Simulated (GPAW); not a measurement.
The system is WSeS.

```
CELL_PARAMETERS angstrom
3.24811 0.00000 0.00000
-1.62406 2.81295 0.00000
0.00000 0.00000 13.45876
ATOMIC_POSITIONS crystal
W 0.66667 0.33333 0.74315
W 0.33333 0.66667 0.25685
Se 0.66667 0.33333 0.13072
Se 0.33333 0.66667 0.86928
S 0.33333 0.66667 0.62976
S 0.66667 0.33333 0.37024
```

The cell comes from a database or a generator and needn't be the stable form of this composition.

Base run:

- Program: GPAW 26.7.0
- Functional: PBEsol
- Potentials or basis: PAW data sets generated in the run's folder for this functional
- Cutoff: 600 eV
- Basis: pw
- k mesh: 7 × 7 × 2
- Occupations: fermi-dirac, width 0.05 eV
- Spin: no spin polarisation
- Hubbard terms: W d U = 4 eV

Its results: band gap on the k mesh 1.28 eV, indirect (least direct gap 2.01 eV); pressure -1.3 GPa; largest force 0.096 eV/Å.

Problem. The run is repeated on the same cell with these changes: hubbard terms from W d U = 4 eV to W d U = 2 eV. What comes out?

Solution. Band gap on the k mesh 1.20 eV, indirect (least direct gap 2.10 eV); pressure -2.1 GPa; largest force 0.025 eV/Å.

Caveats: spin-orbit coupling is left out, which moves the levels of the heavy elements; the mesh misses the band edges, which the band path finds closer together; this functional lacks dispersion, which binds the layers, so the pressure and a relaxed spacing across them are unreliable.

Not every run made on this cell is shown here.

Cost: of two timed runs behind this (PBEsol+U band structure; inputs of 6 atoms), the shorter took 4.8 min of wall time and the longer 5.2 min, on one thread of Intel Xeon Platinum 8259CL (Skylake/Cascade Lake). The hosts were shared with other jobs, which can slow a run.
